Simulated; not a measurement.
## Computed properties of LiRhO$_{2}$

```
CELL_PARAMETERS angstrom
1.51000 0.87180 4.76667
-1.51000 0.87180 4.76667
0.00000 -1.74360 4.76667
ATOMIC_POSITIONS crystal
Li 0.50000 0.50000 0.50000
Rh 0.00000 0.00000 0.00000
O 0.25000 0.25000 0.25000
O 0.75000 0.75000 0.75000
```

Atom numbers follow the list: Li1, Rh2, O3, O4.

The cell comes from COD entry 1008161, which wasn't checked; take it as a given geometry. Its inner coordinates are ideal values, not refined ones.

Methods: DFT, PBE, all-electron LAPW, scalar-relativistic; DFT, PBE, PAW with the program's default frozen-core files, scalar-relativistic.

For LAPW: a Γ-centred 14×14×14 k mesh, Fermi–Dirac smearing of 0.08 eV, basis error target 1 meV/atom, no spin polarisation. PAW takes a cutoff of 420 eV at this cell. The runs share mesh, smearing and spin set-up. Values come from LAPW unless marked.

```json
{"Pressure at this cell": "-2.27 GPa", "Band gap": "1.18 eV", "Stress xx, yy, zz (compression positive)": "-0.66, -0.66, -5.48 GPa", "Largest force": "1.245 eV/Å on O3", "Smallest direct gap on the path": "1.42 eV", "Löwdin charges (with 0.13 e of the cell spilling out of the atomic basis, so their sizes and signs hang on that basis)": "Li1 0.73, Rh2 0.95, O3 -0.77 e", "Bader charges (from the PAW run)": "Li1 +0.90, Rh2 +1.16, O3 -1.03 e", "Volume per atom": "63.5 bohr³"}
```

Of two timed runs behind this (inputs of 4 atoms), the shorter needed 39 s of wall time and the longer 3.3 min, on one thread of Arm Neoverse V1. Launch command: `dft run input.yaml --threads 1 --pin off --max-ram 3072MiB --backend cpu --events-out ev --progress --plain --runs-dir out`. The hosts were shared with other jobs. The program was a development build.
